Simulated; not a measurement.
# ZrO2: random displacements

The task, for ZrO2: see what random moves of the atoms cost.

The COD entry's cell or inner coordinates are ideal or old and differ from later refinements, so a difference from it is no clean test against experiment.

Method: DFT r2SCAN, scalar-relativistic, plane waves, PAW.

2 further runs of the same task are left out: 2 set aside as unsound or not needed.

## (1) Starting point

Symmetry: Fm-3m, No. 225, cubic system. The conventional cell has a = 5.089 Å, b = 5.089 Å, c = 5.089 Å, α = 90.00°, β = 90.00°, γ = 90.00°. Zr (site symmetry m-3m) has 8 O at 2.20 Å as nearest neighbours. O (site symmetry -43m) has 4 Zr at 2.20 Å as nearest neighbours.

As a file:

```
CELL_PARAMETERS angstrom
5.08944 0.00000 0.00000
0.00000 -5.08944 0.00000
0.00000 0.00000 -5.08944
ATOMIC_POSITIONS crystal
Zr 0.00000 0.00000 0.00000
Zr 0.50000 0.50000 0.00000
Zr 0.50000 0.00000 0.50000
Zr 0.00000 0.50000 0.50000
O 0.25000 0.25000 0.25000
O 0.75000 0.75000 0.25000
O 0.75000 0.25000 0.75000
O 0.25000 0.75000 0.75000
O 0.75000 0.75000 0.75000
O 0.25000 0.25000 0.75000
O 0.25000 0.75000 0.25000
O 0.75000 0.25000 0.25000
```

It is built from the cell relaxed beforehand with the same method (10.99 Å³/atom).

## (2) The reference cell

The cell is repeated 4 times, 12 atoms in all. Reference values: F = -21352.2376 eV; pressure -0.02 GPa; largest force 0.000 eV/Å; gap on the mesh 3.89 eV. It was computed beforehand with the settings of the runs below.

## (3) Setting up random displacements

All atoms are moved at random with no net shift, in some cells together with a random strain.

## (4) Point rms move = 0.360 Å

Contents of input.yaml:

```yaml
crystal:
  lattice:
    - [4.8190155455, -0.0490913004, 0.0959910335]
    - [0.0490913004, -4.81861764, -0.0522621828]
    - [-0.0959910335, -0.0522621828, -5.1774240137]
  atoms:
    - { symbol: Zr, position: [0.0079033851, -0.0145824629, 0.004964832] }
    - { symbol: Zr, position: [0.5314392532, 0.4549543297, -0.0038260766] }
    - { symbol: Zr, position: [0.5501074034, 0.0678202346, 0.48590757] }
    - { symbol: Zr, position: [-0.0180424465, 0.5382863721, 0.5612966296] }
    - { symbol: O, position: [0.2312114924, 0.1992381574, 0.1736966938] }
    - { symbol: O, position: [0.7289627191, 0.7782402985, 0.2240219901] }
    - { symbol: O, position: [0.6662379132, 0.3231815532, 0.7162317329] }
    - { symbol: O, position: [0.280942199, 0.6935044797, 0.7150748889] }
    - { symbol: O, position: [0.7291846426, 0.7360142856, 0.7816279338] }
    - { symbol: O, position: [0.3235614293, 0.2661331861, 0.7855152971] }
    - { symbol: O, position: [0.2187925478, 0.7623863022, 0.2803117731] }
    - { symbol: O, position: [0.7496994615, 0.1948232638, 0.2751767353] }
basis:
  ecutwfc: 500
kpoints:
  mp_grid: { grid: [6, 6, 6] }
hamiltonian:
  xc: r2scan
scf:
  occupations: { method: gaussian, width: 0.05 }
output:
  forces: true
  stress: true
  eigenvalues: true
```

The run is started by

```sh
dft run input.yaml --threads 2 --pin off --max-ram 5120MiB --backend cpu --events-out ev --progress --plain --runs-dir out
```

Log, cut to the lines that bear on the results:

```text
Warning: RAYON_NUM_THREADS=2 ignored (pool sized by the plan → 2); use --threads N
[...]
Pseudopotentials: kind: paw
Pseudopotential: Zr, paw, valence charge 12, recommended cutoff 500 eV (meta_gga), Zr.paw
Pseudopotential: O, paw, valence charge 6, recommended cutoff 500 eV (meta_gga), O.paw
Functional definition: r2SCAN
[...]
Crystal: 12 atoms, lattice volume = 120.154 Å³
Basis set: ecut = 500 eV, 3049 PW (Γ), exchange–correlation on 144×144×160 points (64 copies of the dense FFT grid, shifted against one another)
Bands: 60, of which v1, the nominal top of the filled ones, is band 48 counted from 1 (47 counted from 0)
Symmetry: 1 space group operations
Space group: P1 (ITA 1), of the structure as read, at distance tolerance 4.9e-5 Å
k-points: 112 of 216 (time reversal used)
[...]
SCF iter   1: F=—  HF=-21331.919404 eV  |F-HF|=—  |Δ(HF+E_count)|=         —  Δρ=1.99e-2  dr2=5.44e-1  dr2_τ=1.61e0  ethr=1.77e-3  ⟨swp⟩=6.0  Hψ=23236  notcnv=0  defer=71
[...]
SCF iter   9: F=-21332.394505 eV  HF=-21332.394505 eV  |F-HF|=1.41e-8  |Δ(HF+E_count)|=   6.91e-9  Δρ=5.94e-6  dr2=3.22e-8  dr2_τ=5.26e-9  ethr=1.04e-10  ⟨swp⟩=10.9  Hψ=27016  notcnv=0
[...]
SCF converged after 9 iterations
Free energy (F): -21332.394505 eV
[...]
E sigma→0 (E₀):  -21332.394505 eV
Fermi energy:    15.492431 eV
[...]
--- Forces (eV/Å), atoms counted from 1 ---
  atom   1  Zr    -0.81765353     5.49564700     1.54051063
  atom   2  Zr    -2.35633191    -8.99213978   -12.31315805
  atom   3  Zr   -14.94644720    14.32930354    -5.86277227
  atom   4  Zr     1.62214148     0.21463822     6.01935749
  atom   5  O      5.20269465    -7.58537004    -7.37205608
  atom   6  O     -0.38215401     4.17799491    -2.19503872
  atom   7  O     15.32107248     2.41847553     3.84576736
  atom   8  O     -0.47915850    -5.51914197    -3.59484726
[...]
--- Stress (GPa, compression-positive) ---
       91.261851     -33.031924      12.925302
      -33.031928      86.409779      15.986679
       12.925302      15.986679      76.412593
  P = ⅓ Tr σ = 84.6947 GPa (846.947 kbar)
--- Band table (eV; the first three rows and the last of 112) ---
[...]
```

Wall time 2.4 min (2 threads of Intel Xeon at 2.50GHz (Skylake/Cascade Lake), shared host); peak memory 1.1 GiB.

## (5) Point rms move = 0.263 Å

Contents of input.yaml:

```yaml
crystal:
  lattice:
    - [4.9850455822, 0.1828473926, -0.1339828632]
    - [-0.1828473926, -5.1697759985, 0.009031383]
    - [0.1339828632, 0.009031383, -4.9743071386]
  atoms:
    - { symbol: Zr, position: [-0.0290343885, 0.0164080764, -0.0205924977] }
    - { symbol: Zr, position: [0.541609119, 0.5333514215, 0.0114160297] }
    - { symbol: Zr, position: [0.5361986592, 0.0104913977, 0.4579232159] }
    - { symbol: Zr, position: [-0.0095444949, 0.5251203978, 0.492149646] }
    - { symbol: O, position: [0.2496963845, 0.2433161032, 0.1943424793] }
    - { symbol: O, position: [0.7541207651, 0.74012565, 0.2735937215] }
    - { symbol: O, position: [0.7433987808, 0.2574848951, 0.8316622868] }
    - { symbol: O, position: [0.2237120086, 0.7365645298, 0.7416140818] }
    - { symbol: O, position: [0.7427532003, 0.7878156969, 0.753215537] }
    - { symbol: O, position: [0.2693434485, 0.2537525434, 0.7386701024] }
    - { symbol: O, position: [0.2314815145, 0.6563942486, 0.2492337671] }
    - { symbol: O, position: [0.7462650029, 0.2391750397, 0.2767716303] }
basis:
  ecutwfc: 500
kpoints:
  mp_grid: { grid: [6, 6, 6] }
hamiltonian:
  xc: r2scan
scf:
  occupations: { method: gaussian, width: 0.05 }
output:
  forces: true
  stress: true
  eigenvalues: true
```

The run is started by

```sh
dft run input.yaml --threads 2 --pin off --max-ram 5120MiB --backend cpu --events-out ev --progress --plain --runs-dir out
```

Log, cut to the lines that bear on the results:

```text
[...]
SCF converged after 9 iterations
Free energy (F): -21345.306217 eV
[...]
E sigma→0 (E₀):  -21345.306217 eV
Fermi energy:    14.812433 eV
[...]
--- Forces (eV/Å), atoms counted from 1 ---
  atom   1  Zr     7.15096321    -1.42339193     0.28399630
  atom   2  Zr    -5.93474019     3.52702518     2.25358178
  atom   3  Zr    -9.38949275     1.95729589    -7.01790843
  atom   4  Zr     1.24449357     3.83867836    -5.76391911
  atom   5  O      0.77868362     3.53109534    -2.62918220
  atom   6  O      0.04481553    -1.16342515     1.42273787
  atom   7  O      0.09713010    -0.89516171     3.91056339
  atom   8  O      0.78131570    -1.18435759    -1.37628737
[...]
--- Stress (GPa, compression-positive) ---
       30.529659      -9.772656       8.663343
       -9.772660      27.615881      -2.056810
        8.663341      -2.056804      40.159455
  P = ⅓ Tr σ = 32.7683 GPa (327.683 kbar)
--- Band table (eV; the first three rows and the last of 112) ---
[...]
```

Wall time 2.5 min (2 threads of Intel Xeon at 2.50GHz (Skylake/Cascade Lake), shared host); peak memory 1.1 GiB.

## (6) At rms move = 0.156 Å

Contents of input.yaml:

```yaml
crystal:
  lattice:
    - [5.0763233613, 0.0852552187, -0.1092103399]
    - [-0.0852552187, -4.8033752805, -0.1565271666]
    - [0.1092103399, -0.1565271666, -5.3825548667]
  atoms:
    - { symbol: Zr, position: [-0.0071225696, 0.0296374877, 0.0054827091] }
    - { symbol: Zr, position: [0.4733170491, 0.4871963526, 0.0332759685] }
    - { symbol: Zr, position: [0.5302819164, -0.0050025748, 0.5091037289] }
    - { symbol: Zr, position: [0.0016590273, 0.5099204115, 0.4906780869] }
    - { symbol: O, position: [0.2481095259, 0.2361622431, 0.2199929319] }
    - { symbol: O, position: [0.7400959535, 0.7604759162, 0.2286044772] }
    - { symbol: O, position: [0.7398718393, 0.2537087317, 0.7483657619] }
    - { symbol: O, position: [0.2572399725, 0.7302841776, 0.7543984607] }
    - { symbol: O, position: [0.7451495433, 0.713174415, 0.7822695158] }
    - { symbol: O, position: [0.2528824149, 0.2484714542, 0.7653843329] }
    - { symbol: O, position: [0.2743660218, 0.7665071109, 0.2237353196] }
    - { symbol: O, position: [0.7441493057, 0.2694642744, 0.2387087067] }
basis:
  ecutwfc: 500
kpoints:
  mp_grid: { grid: [6, 6, 6] }
hamiltonian:
  xc: r2scan
scf:
  occupations: { method: gaussian, width: 0.05 }
output:
  forces: true
  stress: true
  eigenvalues: true
```

The run is started by

```sh
dft run input.yaml --threads 2 --pin off --max-ram 5120MiB --backend cpu --events-out ev --progress --plain --runs-dir out
```

Log, cut to the lines that bear on the results:

```text
[...]
SCF converged after 9 iterations
Free energy (F): -21348.194204 eV
[...]
E sigma→0 (E₀):  -21348.194204 eV
Fermi energy:    13.872567 eV
[...]
--- Forces (eV/Å), atoms counted from 1 ---
  atom   1  Zr    -0.47525968     2.10881778     2.29678122
  atom   2  Zr     2.43421178    -3.43192240     4.76389182
  atom   3  Zr    -1.08798084     1.40369262    -2.18726972
  atom   4  Zr     0.24134451    -0.70577928    -2.11574264
  atom   5  O     -2.70646309     0.86670742    -4.96237805
  atom   6  O      1.21018355    -0.01138185    -3.41684964
  atom   7  O      0.84137030     2.26679888     1.46925289
  atom   8  O     -0.99406618    -1.34159911     2.12561291
[...]
--- Stress (GPa, compression-positive) ---
       12.227062      -6.251727       5.792023
       -6.251727      35.291699      -4.495259
        5.792022      -4.495260     -16.634969
  P = ⅓ Tr σ = 10.2946 GPa (102.946 kbar)
--- Band table (eV; the first three rows and the last of 112) ---
[...]
```

Run time: 2.4 min. Hardware: 2 threads of Intel Xeon at 2.50GHz (Skylake/Cascade Lake), shared host; peak memory 1.1 GiB.

## (7) Point rms move = 0.104 Å

Contents of input.yaml:

```yaml
crystal:
  lattice:
    - [5.0894359771, 0.0, 0.0]
    - [0.0, -5.0894359771, 0.0]
    - [0.0, 0.0, -5.0894359771]
  atoms:
    - { symbol: Zr, position: [0.0040416528, -0.0213299816, 0.0108213749] }
    - { symbol: Zr, position: [0.4946850389, 0.5005130089, 0.0069605524] }
    - { symbol: Zr, position: [0.4960727594, -0.003477084, 0.4987353567] }
    - { symbol: Zr, position: [0.0022755873, 0.5009711458, 0.5093318666] }
    - { symbol: O, position: [0.2505727084, 0.2455289789, 0.2531759232] }
    - { symbol: O, position: [0.7478543713, 0.7442612247, 0.2332891741] }
    - { symbol: O, position: [0.753002872, 0.2496051003, 0.7602343535] }
    - { symbol: O, position: [0.2666745091, 0.7630852334, 0.7554728441] }
    - { symbol: O, position: [0.7728583639, 0.7679580507, 0.736400583] }
    - { symbol: O, position: [0.2672014785, 0.2552208631, 0.7392990489] }
    - { symbol: O, position: [0.2115020789, 0.7513480299, 0.2418478286] }
    - { symbol: O, position: [0.7332585794, 0.2463154299, 0.2544310939] }
basis:
  ecutwfc: 500
kpoints:
  mp_grid: { grid: [6, 6, 6] }
hamiltonian:
  xc: r2scan
scf:
  occupations: { method: gaussian, width: 0.05 }
output:
  forces: true
  stress: true
  eigenvalues: true
```

The run is started by

```sh
dft run input.yaml --threads 2 --pin off --max-ram 5120MiB --backend cpu --events-out ev --progress --plain --runs-dir out
```

Log, cut to the lines that bear on the results:

```text
Warning: RAYON_NUM_THREADS=2 ignored (pool sized by the plan → 2); use --threads N
[...]
Pseudopotentials: kind: paw
Pseudopotential: Zr, paw, valence charge 12, recommended cutoff 500 eV (meta_gga), Zr.paw
Pseudopotential: O, paw, valence charge 6, recommended cutoff 500 eV (meta_gga), O.paw
Functional definition: r2SCAN
[...]
Crystal: 12 atoms, lattice volume = 131.828 Å³
Basis set: ecut = 500 eV, 3407 PW (Γ), exchange–correlation on 160×160×160 points (64 copies of the dense FFT grid, shifted against one another)
Bands: 60, of which v1, the nominal top of the filled ones, is band 48 counted from 1 (47 counted from 0)
Symmetry: 1 space group operations
Space group: P1 (ITA 1), of the structure as read, at distance tolerance 5.1e-5 Å
k-points: 112 of 216 (time reversal used)
[...]
SCF converged after 8 iterations
Free energy (F): -21351.500570 eV
[...]
E sigma→0 (E₀):  -21351.500570 eV
Fermi energy:    13.888711 eV
[...]
--- Forces (eV/Å), atoms counted from 1 ---
  atom   1  Zr    -1.38851141    -2.72993261     1.50161237
  atom   2  Zr     0.71651458     1.47519457     0.59125807
  atom   3  Zr     0.91669775    -1.46335647    -0.31532372
  atom   4  Zr    -0.79261481     1.34165878    -0.26420836
  atom   5  O     -0.43539890    -0.46669391     0.68968145
  atom   6  O     -1.58735570     0.12560087    -0.52287922
  atom   7  O      0.10664117    -0.93863489     0.25650950
  atom   8  O     -0.04177454     0.91839456     0.23286827
[...]
--- Stress (GPa, compression-positive) ---
        4.072326       1.181283      -1.129081
        1.181283       2.640128      -2.669879
       -1.129082      -2.669879       3.092114
  P = ⅓ Tr σ = 3.2682 GPa (32.682 kbar)
--- Band table (eV; the first three rows and the last of 112) ---
[...]
```

It took 2.3 min on 2 threads of Intel Xeon at 2.50GHz (Skylake/Cascade Lake), shared host; peak memory 1.2 GiB.

(Continued in part 2 of 2.)
